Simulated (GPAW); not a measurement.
Here is a GPAW 26.7.0 calculation.

Contents of run.py:

```python
from ase import Atoms
from ase.eos import EquationOfState
from ase.io import Trajectory
from ase.units import GPa
from ase.parallel import parprint
from gpaw import GPAW, PW

atoms = Atoms(['La', 'La', 'N', 'N'],
              cell=[[4.458485, 0.0, 0.0],
                    [0.0, 4.458485, 0.0],
                    [0.0, 0.0, 3.756109]],
              scaled_positions=[[0.0, 0.5, 0.73851],
                                [0.5, 0.0, 0.26149],
                                [0.0, 0.0, 0.0],
                                [0.5, 0.5, 0.0]],
              pbc=True)

traj = Trajectory('eos.traj', 'w')
volumes, energies = [], []
for x in [0.94, 0.96, 0.98, 1.0, 1.02, 1.04, 1.06]:
    a = atoms.copy()
    a.set_cell(atoms.cell * x**(1 / 3), scale_atoms=True)
    calc = GPAW(mode=PW(800),
                xc='MGGA_X_R2SCAN+MGGA_C_R2SCAN',
                kpts={'size': (5, 5, 6), 'gamma': True},
                occupations={'name': 'fermi-dirac', 'width': 0.05},
                nbands=36,
                convergence={'density': 1e-05, 'energy': 1e-05},
                maxiter=150,
                txt=f'eos-{x:.2f}.txt')
    a.calc = calc
    energies.append(a.get_potential_energy(force_consistent=True))
    volumes.append(a.get_volume())
    p = -a.get_stress()[:3].mean() / GPa
    calc.write(f'eos-{x:.2f}.gpw')
    traj.write(a)
    parprint(f'{x:.2f} {volumes[-1]:10.4f} A^3 {energies[-1]:14.6f} eV {p:9.3f} GPa', flush=True)

v0, e0, B = EquationOfState(volumes, energies, eos='birchmurnaghan').fit()
parprint(f'V0 = {v0:.4f} A^3, E0 = {e0:.6f} eV, B0 = {B / GPa:.2f} GPa')
```

Potentials or basis: GPAW PAW data sets (gpaw-data 1.2.1), pw.

Launch:

```bash
$ OMP_NUM_THREADS=1 mpirun -n 4 gpaw python run.py
```

**Question.** Estimate the equilibrium volume.

**Answer.** 18.58 Å³/atom (rough: see the caveat).

**Question.** Estimate the bulk modulus at fixed shape and positions.

**Answer.** 115 GPa (rough).

Energy against volume, from the lowest point:
| volume (Å³/atom) | energy (meV/atom) |
| --- | --- |
| 17.546 | 22.69 |
| 17.919 | 8.89 |
| 18.293 | 1.51 |
| 18.666 | 0.00 |
| 19.039 | 3.81 |
| 19.413 | 12.35 |
| 19.786 | 25.22 |

Caveat: one-centre terms of the f shell are cut off; the cell was scaled at fixed shape and fractional positions, which overstates the stiffness of a crystal with free parameters, most of all of layers and chains; the PAW data sets were made with another functional, which shifts forces and pressure a little. Spin-orbit coupling is left out, which matters for the levels of La.

A run of the r2SCAN equation of state behind this (4 atoms in its input) needed 6.9 min (wall time) on 4 MPI ranks of Arm Neoverse V1. The host was shared with other jobs.
